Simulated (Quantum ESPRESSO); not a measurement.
## ErSi under changes of volume

One of the cells (20.105 Å³/atom); the others are scaled copies at fixed shape and fractional positions:

```
Er Si
1.0
     2.08342   -5.14176    0.00000
     2.08342    5.14176    0.00000
     0.00000    0.00000    3.75364
Er Si
2 2
Direct
  0.14200 0.85800 0.25000
  0.85800 0.14200 0.75000
  0.41300 0.58700 0.25000
  0.58700 0.41300 0.75000
```

| Quantity | Value |
| --- | --- |
| Program | Quantum ESPRESSO 7.5 |
| Functional | PBEsol |
| Potentials or basis | SSSP 1.3 efficiency PBE |
| Cutoff | 748 eV |
| Density cutoff | 5987 eV |
| k mesh | 7 × 7 × 7 |
| Occupations | fermi-dirac, width 0.05 eV |
| Spin | collinear spin, ferromagnetic start |
| Starting moments | [3.0, 3.0, 0.0, 0.0] μB |

```csv
volume (Å³/atom),energy over the lowest point (meV/atom),pressure (GPa),moment (μB per cell),largest force (eV/Å)
19.285,33.39,7.4,5.29,1.609
19.695,?,?,?,?
20.105,6.98,3.0,5.26,1.530
20.516,1.31,1.4,5.24,1.490
20.926,0.00,-0.2,5.23,1.450
```

Question: What does the run at 19.695 Å³/atom give?

Answer: Energy over the lowest point 17.50 meV/atom; pressure 5.1 GPa; moment 5.28 μB per cell; largest force 1.570 eV/Å.

Worked out: A Birch-Murnaghan fit of order 2 (a polynomial in V^(-2/3)) to the other rows has its minimum at 20.85 Å³/atom with B0 = V·E''(V) = 80 GPa at fixed shape and positions, which overstates the stiffness. It gives 17.52 meV/atom at 19.695 Å³/atom, against the run's 17.50, and -dE/dV = 5.1 GPa, against 5.1. A straight line through the other rows of the moment, of slope -0.0376 μB per Å³/atom, gives 5.27 μB, against the run's 5.28.

Energies are extrapolated to zero smearing.

Caveats: the potentials were made for another functional, which shifts forces and pressure; the magnetic or orbital state may not be the lowest; without U or exact exchange the f levels are misplaced, which can close gaps and shift moments and volumes.

Run times: 5 timed runs behind this (PBEsol single point; inputs of 4 atoms) took 16 to 20 min of wall time each (median 19 min), on 2 MPI ranks of Intel Xeon at 2.5 GHz (Skylake/Cascade Lake). Launch command: `OMP_NUM_THREADS=1 mpirun -n 2 pw.x -nk 2 -in pw.in > pw.out`. The hosts were shared with other jobs, which can slow a run.
